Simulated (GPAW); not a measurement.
## TiRh in GPAW: the effect of target pressure

Crystal: TiRh.

```
Rh Ti
1.0
     3.11520    0.00000    0.00000
     0.00000    3.11520    0.00000
     0.00000    0.00000    3.11520
Rh Ti
1 1
Direct
  0.00000 0.00000 0.00000
  0.50000 0.50000 0.50000
```

The cell comes from a database or a generator and needn't be the stable form of this composition.

Alike in all runs:

```yaml
Program: GPAW 26.7.0
Task: relaxation of cell and atoms
Functional: PBEsol
Potentials_or_basis: PAW data sets generated in the run's folder for this functional
Cutoff: 600 eV
Basis: pw
k_mesh: 9 × 9 × 9
Occupations: fermi-dirac, width 0.05 eV
Spin: no spin polarisation
```

Each run relaxes the cell or the atoms first.

```csv
target pressure,target pressure,relaxed volume (Å³/atom)
0 GPa,-,14.56
2 GPa,2 GPa,14.42
5 GPa,5 GPa,14.23
10 GPa,10 GPa,13.94
20 GPa,20 GPa,13.43
30 GPa,30 GPa,?
```

Q: What does the run with target pressure 30 GPa give?

A: Relaxed volume 13.00 Å³/atom.

Worked out: In Murnaghan's law V^(-B') rises as a straight line in P. The other rows fit best with B' = 3.9, V0 = 14.56 Å³/atom and B0 = 211 GPa, which gives 13.00 Å³/atom at 30 GPa, against the run's 13.00.

Caveats: the real-space grid changes only in steps as the cell moves.

Cost: 6 timed runs behind this (PBEsol cell relaxation; inputs of 2 atoms) needed 64 to 81 s of wall time each (median 67 s), on one thread of Arm Neoverse V2. The hosts were shared with other jobs, which can slow a run.
